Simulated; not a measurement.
Crystal: BeNi.

```
Ni Be
1.0
     2.58700    0.00000    0.00000
     0.00000    2.58700    0.00000
     0.00000    0.00000    2.58700
Ni Be
1 1
Direct
  0.50000 0.50000 0.50000
  0.00000 0.00000 0.00000
```

The cell comes from a database or a generator and needn't be the stable form of this composition.

- Program: an electronic-structure code
- Task: relaxation of cell and atoms
- Functional: revPBE
- Potentials or basis: all-electron LAPW, scalar-relativistic
- Basis error allowed: 0.001 eV/atom
- k mesh: 7 × 7 × 7
- Occupations: fermi-dirac, width 0.05 eV
- Spin: collinear spin, ferromagnetic start
- Starting moments: [1.0, 0.0] μB

At the start: volume 8.66 Å³/atom.

Question: Where does the relaxation end?

Answer: Over 5 steps the energy falls by 11.7 meV/atom and the volume is 9.08 Å³/atom (+4.9 %); space group Pm-3m (No. 221, to 0.05 Å); moment 0.00 μB per cell.

Step by step:
| step | energy change (eV) | largest force (eV/Å) | volume (Å³) |
| --- | --- | --- | --- |
| 1 | 0.0000 | 0.0000 | 17.31 |
| 2 | -0.0166 | 0.0000 | 17.70 |
| 3 | -0.0233 | 0.0000 | 18.13 |
| 4 | -0.0234 | 0.0000 | 18.16 |
| 5 | -0.0234 | 0.0000 | 18.16 |

Final structure:
```xyz
2
Lattice="2.6287 0.0000 0.0000 0.0000 2.6287 0.0000 0.0000 0.0000 2.6287" Properties=species:S:1:pos:R:3 pbc="T T T"
Ni    1.3143    1.3143    1.3143
Be    0.0000    0.0000    0.0000
```

Caveat: the k mesh is thin for a metal, which can move the energy by tens of meV per atom; the starting moments weren't kept.

Timing: the revPBE cell relaxation behind this (2 atoms in its input) needed 15 s of wall time on 2 threads of Arm Neoverse V2, with a peak memory of 0.33 GiB. Launch command: `dft run input.yaml --threads 2 --pin off --max-ram 6144MiB --backend cpu --events-out ev --progress --plain --runs-dir out`. The host was shared, and the program was a development build.
